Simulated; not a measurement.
## Rb2Pt3S4: equation of state with PBE

Crystal: Rb2Pt3S4.

```
CELL_PARAMETERS angstrom
0.00000 5.42000 6.65000
3.19500 0.00000 6.65000
3.19500 5.42000 0.00000
ATOMIC_POSITIONS crystal
Pt 0.50000 0.50000 0.00000
Pt 0.00000 0.00000 0.50000
Pt 0.00000 0.00000 0.00000
Rb 0.65700 0.65700 0.34300
Rb 0.34300 0.34300 0.65700
S 0.05000 0.71000 0.29000
S 0.71000 0.05000 0.95000
S 0.95000 0.29000 0.71000
S 0.29000 0.95000 0.05000
```

| Quantity | Value |
| --- | --- |
| Program | unnamed code |
| Task | equation of state |
| Functional | PBE |
| Potentials or basis | built-in PAW |
| Cutoff | 420 eV |
| Density cutoff | 1680 eV |
| k mesh | 5 × 5 × 5 |
| Occupations | fermi-dirac, width 0.05 eV |
| Spin | no spin polarisation |

```json
{
 "Equilibrium volume": "24.60 Å³/atom",
 "Bulk modulus at fixed shape and positions": "76 GPa",
 "Pressure derivative of the bulk modulus": "5.0"
}
```

Energy against volume, from the lowest point:
```csv
volume (Å³/atom),energy (meV/atom)
24.055,2.98
24.567,0.00
25.079,2.10
25.591,8.67
26.102,19.21
26.614,33.24
27.126,50.34
```

All runs of the series together: 27 s on 4 threads of Intel(R) Xeon(R) 6975P-C (Granite Rapids), with other jobs on the host.

Caveat: the cell was scaled at fixed shape and fractional positions, which overstates the stiffness of a crystal with free parameters, most of all of layers and chains. Spin-orbit coupling is left out, which matters for the levels of Pt.
